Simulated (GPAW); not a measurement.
Crystal: ZnNi.

```xyz
2
Lattice="2.9083 0.0000 0.0000 0.0000 2.9083 0.0000 0.0000 0.0000 2.9083" Properties=species:S:1:pos:R:3 pbc="T T T"
Zn    1.4542    1.4542    1.4542
Ni    0.0000    0.0000    0.0000
```

Base run:

| Quantity | Value |
| --- | --- |
| Program | GPAW 26.7.0 |
| Functional | LDA |
| Potentials or basis | the program's PAW data sets (release 1.2.1) made for this functional |
| Cutoff | 600 eV |
| Basis | pw |
| k mesh | 9 × 9 × 9 |
| Occupations | gaussian, width 0.1 eV |
| Spin | collinear spin, ferromagnetic start |
| Starting moments | [0.0, 1.0] μB |

Its results: band gap on the k mesh none (metal or under the smearing width); pressure -15.6 GPa; net moment 0.00 μB per cell.

**Question.** The run is repeated on the same cell with these changes: functional from LDA to PBE; potentials or basis from the program's PAW data sets (release 1.2.1) made for this functional to GPAW PAW data sets (gpaw-data 1.2.1). What comes out?

**Answer.** Band gap on the k mesh none (metal or under the smearing width); pressure -2.2 GPa; net moment 0.13 μB per cell; site moments Zn +0.00; Ni +0.13 μB.

Caveats: the stock nickel data set gives pressures a few GPa off other programs; so large a pressure means that the cell lies far from this level's equilibrium, or that cutoff or potentials fall short (some runs).

Wall time of the runs with 2 atoms in the input: PBE single point, 46 s; LDA single point, 48 s. They ran on one thread of Arm Neoverse V1. The times give a sense of scale, and aren't a controlled comparison. The hosts were shared with other jobs, which can slow a run.
